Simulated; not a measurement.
## YN: the effect of target pressure

The system is YN.

```
CELL_PARAMETERS angstrom
0.00000 2.43850 2.43850
2.43850 0.00000 2.43850
2.43850 2.43850 0.00000
ATOMIC_POSITIONS crystal
Y 0.00000 0.00000 0.00000
N 0.50000 0.50000 0.50000
```

Alike in all runs:

- Program: an electronic-structure code
- Task: relaxation of cell and atoms
- Functional: PBEsol
- Potentials or basis: all-electron LAPW, scalar-relativistic
- Basis error allowed: 0.001 eV/atom
- k mesh: 9 × 9 × 9
- Occupations: fermi-dirac, width 0.05 eV
- Spin: no spin polarisation

Each run relaxes the cell or the atoms first.

Task: One run gave: relaxed volume 14.32 Å³/atom. Which target pressure did it use?
A. 10 GPa
B. 0 GPa
C. 30 GPa
D. 5 GPa
E. 20 GPa

Result: B.

```tsv
target pressure	relaxed volume (Å³/atom)
0 GPa	14.32
5 GPa	13.93
10 GPa	13.59
20 GPa	13.01
30 GPa	12.53
```

Timing: 5 timed runs behind this (PBEsol cell relaxation; inputs of 2 atoms) took 25 to 35 s of wall time each (median 32 s), on one thread of Arm Neoverse N1. The hosts were shared with other jobs. The program was a development build.
